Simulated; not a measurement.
## CsHSO3: do energies and stresses tell the same story?

Method: DFT r2SCAN, scalar-relativistic, plane waves, PAW.

Plane waves to 500 eV, a k mesh through Γ of 6×6×6 on the computed 6-atom cell and Gaussian smearing (0.02 eV); no spin polarisation.

Relaxed cell: R3m, a = 6.339 Å, b = 6.339 Å, c = 8.676 Å, α = 90.00°, β = 90.00°, γ = 120.00°, 6 atoms in the primitive cell. Whether it is the stable form of this composition wasn't checked.

Energies at zero smearing and pressures from the stress tensor, at volumes with shape and atoms relaxed:
```tsv
V (Å³/atom)	E − E(first) (meV/atom)	P (GPa)
15.767	0.00	1.299
16.271	-2.90	0.574
16.774	-3.76	0.004
17.277	-3.05	-0.438
17.780	-1.21	-0.726
```

Check P = −dE/dV between neighbouring volumes, and get the bulk modulus from the pressures alone.

With 1 eV/Å³ = 160.2 GPa:
```json
{"middle V (Å³/atom)": "16.019", "−ΔE/ΔV (GPa)": "0.924", "mean P (GPa)": "0.937"}
{"middle V (Å³/atom)": "16.522", "−ΔE/ΔV (GPa)": "0.274", "mean P (GPa)": "0.289"}
{"middle V (Å³/atom)": "17.025", "−ΔE/ΔV (GPa)": "-0.227", "mean P (GPa)": "-0.217"}
{"middle V (Å³/atom)": "17.529", "−ΔE/ΔV (GPa)": "-0.587", "mean P (GPa)": "-0.582"}
```

The two differ by 0.015 GPa at most. The mean of two end pressures misses the average over a step by about ΔV² P″/12, up to 0.015 GPa here; with that taken off 0.010 GPa remains. Around V = 16.774 Å³/atom, the two neighbours give B = −V ΔP/ΔV = 16.774 × 1.012 / 1.006 = 16.9 GPa, against B0 = 16.4 GPa from the Birch–Murnaghan fit of the energies.

Cost: 6 runs of about 24 core-minutes in all, on AMD EPYC (Zen 3) (shared hosts).